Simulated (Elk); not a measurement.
Runs of Elk 11.2.3 (patched build) on Sn. It takes space group Fd-3m (No. 227, cubic). Conventional cell: a = 6.467 Å, b = 6.467 Å, c = 6.467 Å, α = 90.00°, β = 90.00°, γ = 90.00°. Sn (site symmetry -43m) has 4 Sn at 2.80 Å as nearest neighbours. This isn't the form of Sn at room conditions, which is tetragonal (white tin).

```csv
task,level,potentials or basis,spin,k mesh,gmaxvr,lmaxapw,nxlo,lorbcnd,nempty,rgkmax,gap on the mesh (eV),V0 of scaled cells (Å³/atom),B0 (GPa)
equation of state,LDA,APW+lo converged,off,7 × 7 × 7,20,10,2,yes,8,10,-,33.94,(a)
single point,PBE,APW+lo,off,7 × 7 × 7,14,9,-,-,8,8,none,-,-
equation of state,PBEsol,APW+lo converged,off,7 × 7 × 7,20,10,2,yes,8,10,-,34.99,41
single point,PBEsol,APW+lo converged,off,7 × 7 × 7,20,10,2,yes,8,10,none,-,-
```

Alike in all rows: cell as given; smearing fermi-dirac 0.05 eV.

**Question.** Fill in the values left out.

**Answer.** (a) 44.

A k mesh can miss the band edges, and the runs leave out spin-orbit coupling on Sn.

A gap of «none» marks a metal or a gap under the smearing width.

Not every run made on this cell is shown here.

Run times: 4 timed runs behind this (inputs of 2 atoms) took 8.9 s to 8.2 min of wall time each, on 4 threads of various Arm Neoverse and Intel Xeon processors. The hosts were shared with other jobs, which can slow a run.
